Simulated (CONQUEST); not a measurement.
**AlN under changes of volume**

One of the cells (10.417 Å³/atom); the others are scaled copies at fixed shape and fractional positions:

```
Al N
1.0
     3.08863    0.00000    0.00000
     0.00000    3.08863    0.00000
     0.00000    0.00000    4.36799
Al N
2 2
Direct
  0.00000 0.00000 0.00000
  0.50000 0.50000 0.50000
  0.00000 0.50000 0.75000
  0.50000 0.00000 0.25000
```

Measurements of this composition are mostly on another form, of space group No. 186.

```yaml
Program: CONQUEST 1.3
Functional: PBEsol
Potentials_or_basis: PseudoDojo NC PBEsol, DZP, grid of 36 × 36 × 48 points
k_mesh: 9 × 9 × 6
Occupations: fermi-dirac, width 0.05 eV
Spin: no spin polarisation
```

```tsv
volume (Å³/atom)	energy over the lowest point (meV/atom)	pressure (GPa)	gap on the mesh (eV)
9.792	45.19	18.9	3.16
10.001	24.05	13.7	3.15
10.209	9.94	7.9	3.14
10.417	2.46	3.6	3.14
10.626	0.00	0.0	3.13
10.834	?	?	?
11.042	9.00	-6.8	3.11
```

Task: What does the run at 10.834 Å³/atom give?

Result: Energy over the lowest point 2.30 meV/atom; pressure -3.5 GPa; gap on the mesh 3.12 eV.

Worked out: A Birch-Murnaghan fit of order 3 (a polynomial in V^(-2/3)) to the other rows has its minimum at 10.62 Å³/atom with B0 = V·E''(V) = 186 GPa and B' = 6.2. It gives 2.48 meV/atom at 10.834 Å³/atom, against the run's 2.30, and -dE/dV = -3.5 GPa, against -3.5. A straight line through the other rows of the gap, of slope -0.392 eV per unit of ln V, gives 3.12 eV, against the run's 3.12.

Energies are extrapolated to zero smearing.

Caveats: an odd mesh through Γ misses points on the zone boundary, where band edges often lie; the basis of atomic orbitals isn't converged, which shifts pressures, moduli and gaps; the run breaks the cell's symmetry a little.

Timing: 7 timed runs behind this (PBEsol equation of state) needed 65 to 73 s of wall time each (median 67 s), on one thread of AMD EPYC 9R45 (Zen 5). Launch command: `Conquest`. The hosts were shared with other jobs.
